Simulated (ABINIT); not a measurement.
Crystal: PdPt.

```
Pt Pd
1.0
     1.38340    0.79871    4.56037
    -1.38340    0.79871    4.56037
     0.00000   -1.59741    4.56037
Pt Pd
1 1
Direct
  0.50000 0.50000 0.50000
  0.00000 0.00000 0.00000
```

The cell comes from a database or a generator and needn't be the stable form of this composition.

- Program: ABINIT 10.8.3 (patched build)
- Task: single point
- Functional: PBE
- Potentials or basis: JTH PAW PBE v2.0
- Cutoff: 599 eV
- k mesh: 11 × 11 × 11
- Occupations: fermi-dirac, width 0.05 eV
- Spin: no spin polarisation

On this cell: pressure 4.5 GPa; largest force under 0.003 eV/Å; band gap on the k mesh none (metal or under the smearing width).

The same run follows on a disturbed copy (atoms moved at random, drawn with an rms of 0.05 Å):

```
Pt Pd
1.0
     1.38340    0.79871    4.56037
    -1.38340    0.79871    4.56037
     0.00000   -1.59741    4.56037
Pt Pd
1 1
Direct
  0.50149 0.49910 0.50495
  0.98729 0.01005 0.00339
```

Q: What changes?

A: The energy (extrapolated to zero smearing) moves by +2.2 meV/atom; pressure 4.6 GPa; largest force 0.271 eV/Å; band gap on the k mesh none (metal or under the smearing width).

Forces on the atoms (eV/Å):
```
Pt  -0.091  0.000 -0.255
Pd   0.091  0.000  0.255
```

Stress tensor (GPa, compression positive):
```
 5.10 -0.04  0.07
-0.04  5.10 -0.04
 0.07 -0.04  3.46
```

Cost: of two timed runs behind this (PBE single point; inputs of 2 atoms), the shorter needed 6.6 min of wall time and the longer 31 min, on one thread of Arm Neoverse V2. Launch command: `abinit run.abi > log 2>&1`. The hosts were shared with other jobs.
